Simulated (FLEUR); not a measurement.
A run of FLEUR MaX-R8.1 (later development tree) is set up as follows.

The input inp.xml:

```xml
<?xml version="1.0" encoding="UTF-8" standalone="no"?>
<fleurInput fleurInputVersion="0.39">
   <comment>
      TaS2                                                                                                
   </comment>
   <calculationSetup>
      <cutoffs Kmax="5.44" Gmax="16.9" GmaxXC="16.9" numbands="0"/>
      <scfLoop itmax="60" minDistance="0.00001" maxIterBroyd="15" imix="Anderson" alpha="0.05" precondParam="0.0" spinf="2.0" sdNocoIR="T"/>
      <coreElectrons ctail="T" frcor="F" kcrel="0" coretail_lmax="0"/>
      <xcFunctional name="pbe" relativisticCorrections="F"/>
      <magnetism jspins="1"/>
      <soc l_soc="F" theta="0.0" phi="0.0" spav="F"/>
      <expertModes spex="0" secvar="F"/>
      <geometryOptimization l_f="F" forcealpha="1.0" forcemix="BFGS" epsdisp="0.00001" epsforce="0.00001"/>
      <ldaU l_linMix="F" mixParam="0.05" spinf="1.0"/>
   </calculationSetup>
   <cell>
      <bzIntegration valenceElectrons="78.0" mode="hist" fermiSmearingEnergy="0.00183747">
         <kPointListSelection listName="default-1"/>
         <!-- k-points included here -->
         <xi:include xmlns:xi="http://www.w3.org/2001/XInclude" href="kpts.xml"> </xi:include>
      </bzIntegration>
      <!-- symmetry operations included here -->
      <xi:include xmlns:xi="http://www.w3.org/2001/XInclude" href="sym.xml"> </xi:include>
      <bulkLattice scale="1.0">
         <bravaisMatrix>
            <row-1>    6.3088888681686539     0.0000000000000000     0.0000000000000000</row-1>
            <row-2>   -3.1544444340843270     5.4636580294659494     0.0000000000000000</row-2>
            <row-3>    0.0000000000000000     0.0000000000000000    23.7180914658274951</row-3>
         </bravaisMatrix>
      </bulkLattice>
   </cell>
   <atomSpecies>
      <species name="Tantalum (Ta)" element="Ta" atomicNumber="73">
         <mtSphere radius="2.53" gridPoints="837" logIncrement="0.016"/>
         <atomicCutoffs lmax="10" lnonsphr="8"/>
         <electronConfig flipSpins="F">
            <coreConfig>(1s1/2) (2s1/2) (2p1/2) (2p3/2) (3s1/2) (3p1/2) (3p3/2) (4s1/2) (3d3/2) (3d5/2) (4p1/2) (4p3/2) (4d3/2) (4d5/2)</coreConfig>
            <valenceConfig>(5s1/2) (5p1/2) (5p3/2) (6s1/2) (4f5/2) (4f7/2) (5d3/2) (5d5/2)</valenceConfig>
            <stateOccupation state="(5d3/2)" spinUp="0.600000" spinDown="0.600000"/>
            <stateOccupation state="(5d5/2)" spinUp="0.900000" spinDown="0.900000"/>
         </electronConfig>
         <energyParameters s="6" p="6" d="5" f="4"/>
         <lo type="SCLO" l="0" n="5" eDeriv="0"/>
         <lo type="SCLO" l="1" n="5" eDeriv="0"/>
         <lo type="SCLO" l="2" n="5" eDeriv="2"/>
         <lo type="SCLO" l="3" n="4" eDeriv="2"/>
      </species>
      <species name="Sulfur (S)" element="S" atomicNumber="16">
         <mtSphere radius="1.8" gridPoints="595" logIncrement="0.019"/>
         <atomicCutoffs lmax="8" lnonsphr="6"/>
         <electronConfig flipSpins="F">
            <coreConfig>(1s1/2) (2s1/2) (2p1/2) (2p3/2)</coreConfig>
            <valenceConfig>(3s1/2) (3p1/2) (3p3/2)</valenceConfig>
            <stateOccupation state="(3p1/2)" spinUp="0.666667" spinDown="0.666667"/>
            <stateOccupation state="(3p3/2)" spinUp="1.333333" spinDown="1.333333"/>
         </electronConfig>
         <energyParameters s="3" p="3" d="3" f="4"/>
         <lo type="SCLO" l="0" n="3" eDeriv="2"/>
         <lo type="SCLO" l="1" n="3" eDeriv="2"/>
         <lo type="SCLO" l="2" n="3" eDeriv="2"/>
         <lo type="SCLO" l="3" n="4" eDeriv="2"/>
      </species>
   </atomSpecies>
   <atomGroups>
      <atomGroup species="Tantalum (Ta)">
         <relPos label="                   1">.0000000000 .0000000000 -1.000/4.000</relPos>
         <relPos label="                   2">.0000000000 .0000000000 1.000/4.000</relPos>
         <force calculate="T" relaxXYZ="TTT"/>
      </atomGroup>
      <atomGroup species="Sulfur (S)">
         <relPos label="                   3">1.000/3.000 -1.000/3.000 .3734672200</relPos>
         <relPos label="                   4">-1.000/3.000 1.000/3.000 -.1265327800</relPos>
         <relPos label="                   5">-1.000/3.000 1.000/3.000 -.3734672200</relPos>
         <relPos label="                   6">1.000/3.000 -1.000/3.000 .1265327800</relPos>
         <force calculate="T" relaxXYZ="TTT"/>
      </atomGroup>
   </atomGroups>
   <output dos="F" band="F" slice="F">
      <checks vchk="F" cdinf="F"/>
      <bandDOS minEnergy="-.5*Htr" maxEnergy="0.5*Htr" sigma="0.015" storeEVData="T"/>
      <vacuumDOS vacdos="F" integ="F" star="F" nstars="0" locx1="0.0" locy1="0.0" locx2="0.0" locy2="0.0" nstm="0" tworkf="0.0"/>
      <unfoldingBand unfoldBand="F" supercellX="1" supercellY="1" supercellZ="1"/>
      <plotting iplot="0" polar="F">
         <plot TwoD="T" vec1="  1.0  0.0  0.0" vec2="  0.0  1.0  0.0" vec3="  0.0  0.0  1.0" zero="  0.0  0.0  0.0" file="plot"/>
      </plotting>
      <chargeDensitySlicing numkpt="0" minEigenval="0.0" maxEigenval="0.0" nnne="0" pallst="F"/>
      <specialOutput eonly="F"/>
      <moessbauerParams electricFieldGradient="T" isomerShift="T" coreHyperfine="T" valenceHyperfine="T"/>
      <magneticCircularDichroism mcd="F" energyLo="-10.0" energyUp="0.0"/>
   </output>
  <!-- We include the file relax.xml here to enable relaxations (see documentation) -->
  <xi:include xmlns:xi="http://www.w3.org/2001/XInclude" href="relax.xml"> <xi:fallback/> </xi:include>
</fleurInput>
```

Contents of crystal.txt:

```
TaS2
&input cartesian=F /
3.3385202152  0.0000000000  0.0000000000
-1.6692601076  2.8912433174  0.0000000000
0.0000000000  0.0000000000  12.5510734900
1.8897261246
1.0 1.0 1.0

6
73 0.0000000000  0.0000000000  0.7500000000
73 0.0000000000  0.0000000000  0.2500000000
16 0.3333333333  0.6666666667  0.3734672200
16 0.6666666667  0.3333333333  0.8734672200
16 0.6666666667  0.3333333333  0.6265327800
16 0.3333333333  0.6666666667  0.1265327800

&kpt div1=9 div2=9 div3=3 gamma=T /
```

inp.xml (bands)

```
<?xml version="1.0" encoding="UTF-8" standalone="no"?>
<fleurInput fleurInputVersion="0.39">
   <comment>
      TaS2                                                                                                
   </comment>
   <calculationSetup>
      <cutoffs Kmax="5.44" Gmax="16.9" GmaxXC="16.9" numbands="0"/>
      <scfLoop itmax="60" minDistance="0.00001" maxIterBroyd="15" imix="Anderson" alpha="0.05" precondParam="0.0" spinf="2.0" sdNocoIR="T"/>
      <coreElectrons ctail="T" frcor="F" kcrel="0" coretail_lmax="0"/>
      <xcFunctional name="pbe" relativisticCorrections="F"/>
      <magnetism jspins="1"/>
      <soc l_soc="F" theta="0.0" phi="0.0" spav="F"/>
      <expertModes spex="0" secvar="F"/>
      <geometryOptimization l_f="F" forcealpha="1.0" forcemix="BFGS" epsdisp="0.00001" epsforce="0.00001"/>
      <ldaU l_linMix="F" mixParam="0.05" spinf="1.0"/>
   </calculationSetup>
   <cell>
      <bzIntegration valenceElectrons="78.0" mode="hist" fermiSmearingEnergy="0.00183747">
         <kPointListSelection listName="path-1"/>
         <!-- k-points included here -->
         <xi:include xmlns:xi="http://www.w3.org/2001/XInclude" href="kpts.xml"> </xi:include>
      </bzIntegration>
      <!-- symmetry operations included here -->
      <xi:include xmlns:xi="http://www.w3.org/2001/XInclude" href="sym.xml"> </xi:include>
      <bulkLattice scale="1.0">
         <bravaisMatrix>
            <row-1>    6.3088888681686539     0.0000000000000000     0.0000000000000000</row-1>
            <row-2>   -3.1544444340843270     5.4636580294659494     0.0000000000000000</row-2>
            <row-3>    0.0000000000000000     0.0000000000000000    23.7180914658274951</row-3>
         </bravaisMatrix>
      </bulkLattice>
   </cell>
   <atomSpecies>
      <species name="Tantalum (Ta)" element="Ta" atomicNumber="73">
         <mtSphere radius="2.53" gridPoints="837" logIncrement="0.016"/>
         <atomicCutoffs lmax="10" lnonsphr="8"/>
         <electronConfig flipSpins="F">
            <coreConfig>(1s1/2) (2s1/2) (2p1/2) (2p3/2) (3s1/2) (3p1/2) (3p3/2) (4s1/2) (3d3/2) (3d5/2) (4p1/2) (4p3/2) (4d3/2) (4d5/2)</coreConfig>
            <valenceConfig>(5s1/2) (5p1/2) (5p3/2) (6s1/2) (4f5/2) (4f7/2) (5d3/2) (5d5/2)</valenceConfig>
            <stateOccupation state="(5d3/2)" spinUp="0.600000" spinDown="0.600000"/>
            <stateOccupation state="(5d5/2)" spinUp="0.900000" spinDown="0.900000"/>
         </electronConfig>
         <energyParameters s="6" p="6" d="5" f="4"/>
         <lo type="SCLO" l="0" n="5" eDeriv="0"/>
         <lo type="SCLO" l="1" n="5" eDeriv="0"/>
         <lo type="SCLO" l="2" n="5" eDeriv="2"/>
         <lo type="SCLO" l="3" n="4" eDeriv="2"/>
      </species>
      <species name="Sulfur (S)" element="S" atomicNumber="16">
         <mtSphere radius="1.8" gridPoints="595" logIncrement="0.019"/>
         <atomicCutoffs lmax="8" lnonsphr="6"/>
         <electronConfig flipSpins="F">
            <coreConfig>(1s1/2) (2s1/2) (2p1/2) (2p3/2)</coreConfig>
            <valenceConfig>(3s1/2) (3p1/2) (3p3/2)</valenceConfig>
            <stateOccupation state="(3p1/2)" spinUp="0.666667" spinDown="0.666667"/>
            <stateOccupation state="(3p3/2)" spinUp="1.333333" spinDown="1.333333"/>
         </electronConfig>
         <energyParameters s="3" p="3" d="3" f="4"/>
         <lo type="SCLO" l="0" n="3" eDeriv="2"/>
         <lo type="SCLO" l="1" n="3" eDeriv="2"/>
         <lo type="SCLO" l="2" n="3" eDeriv="2"/>
         <lo type="SCLO" l="3" n="4" eDeriv="2"/>
      </species>
   </atomSpecies>
   <atomGroups>
      <atomGroup species="Tantalum (Ta)">
         <relPos label="                   1">.0000000000 .0000000000 -1.000/4.000</relPos>
         <relPos label="                   2">.0000000000 .0000000000 1.000/4.000</relPos>
         <force calculate="T" relaxXYZ="TTT"/>
      </atomGroup>
      <atomGroup species="Sulfur (S)">
         <relPos label="                   3">1.000/3.000 -1.000/3.000 .3734672200</relPos>
         <relPos label="                   4">-1.000/3.000 1.000/3.000 -.1265327800</relPos>
         <relPos label="                   5">-1.000/3.000 1.000/3.000 -.3734672200</relPos>
         <relPos label="                   6">1.000/3.000 -1.000/3.000 .1265327800</relPos>
         <force calculate="T" relaxXYZ="TTT"/>
      </atomGroup>
   </atomGroups>
   <output dos="F" band="T" slice="F">
      <checks vchk="F" cdinf="F"/>
      <bandDOS minEnergy="-.5*Htr" maxEnergy="0.5*Htr" sigma="0.015" storeEVData="T"/>
      <vacuumDOS vacdos="F" integ="F" star="F" nstars="0" locx1="0.0" locy1="0.0" locx2="0.0" locy2="0.0" nstm="0" tworkf="0.0"/>
      <unfoldingBand unfoldBand="F" supercellX="1" supercellY="1" supercellZ="1"/>
      <plotting iplot="0" polar="F">
         <plot TwoD="T" vec1="  1.0  0.0  0.0" vec2="  0.0  1.0  0.0" vec3="  0.0  0.0  1.0" zero="  0.0  0.0  0.0" file="plot"/>
      </plotting>
      <chargeDensitySlicing numkpt="0" minEigenval="0.0" maxEigenval="0.0" nnne="0" pallst="F"/>
      <specialOutput eonly="F"/>
      <moessbauerParams electricFieldGradient="T" isomerShift="T" coreHyperfine="T" valenceHyperfine="T"/>
      <magneticCircularDichroism mcd="F" energyLo="-10.0" energyUp="0.0"/>
   </output>
  <!-- We include the file relax.xml here to enable relaxations (see documentation) -->
  <xi:include xmlns:xi="http://www.w3.org/2001/XInclude" href="relax.xml"> <xi:fallback/> </xi:include>
</fleurInput>
```

Potentials or basis: all-electron, FLAPW.

Command:

```console
$ inpgen -f crystal.txt -profile fastHighL
$ # inp.xml edited to the form shown
$ fleur_MPI
$ fleur_MPI   # second run, on inp.xml (bands)
```

Task: Estimate the band gap along the path.

Result: None (metal or under the smearing width).

Core levels (eV from the Fermi level):
| atom | levels |
| --- | --- |
| 1 Ta | 1s1/2 -67275.3, 2s1/2 -11547.0, 2p1/2 -11033.9, 2p3/2 -9763.6, 3s1/2 -2641.5, 3p1/2 -2413.7, 3p3/2 -2140.2, 4s1/2 -534.7, 3d3/2 -1756.3, 3d5/2 -1696.8, 4p1/2 -440.9, 4p3/2 -377.9, 4d3/2 -223.9, 4d5/2 -212.3 |
| 2 Ta | 1s1/2 -67275.3, 2s1/2 -11547.0, 2p1/2 -11033.9, 2p3/2 -9763.6, 3s1/2 -2641.5, 3p1/2 -2413.7, 3p3/2 -2140.2, 4s1/2 -534.7, 3d3/2 -1756.3, 3d5/2 -1696.8, 4p1/2 -440.9, 4p3/2 -377.9, 4d3/2 -223.9, 4d5/2 -212.3 |
| 3 S | 1s1/2 -2398.9, 2s1/2 -205.1, 2p1/2 -150.7, 2p3/2 -149.4 |
| 4 S | 1s1/2 -2398.9, 2s1/2 -205.1, 2p1/2 -150.7, 2p3/2 -149.4 |
| 5 S | 1s1/2 -2398.9, 2s1/2 -205.1, 2p1/2 -150.7, 2p3/2 -149.4 |
| 6 S | 1s1/2 -2398.9, 2s1/2 -205.1, 2p1/2 -150.7, 2p3/2 -149.4 |

Caveat: spin-orbit coupling is left out, which moves the levels of the heavy elements.

The PBE band structure behind this (6 atoms in its input) took 33 min of wall time on one thread of Arm Neoverse V1. Command: `inpgen -f crystal.txt -profile fastHighL; fleur_MPI; fleur_MPI (bands)`. The host was shared with other jobs.
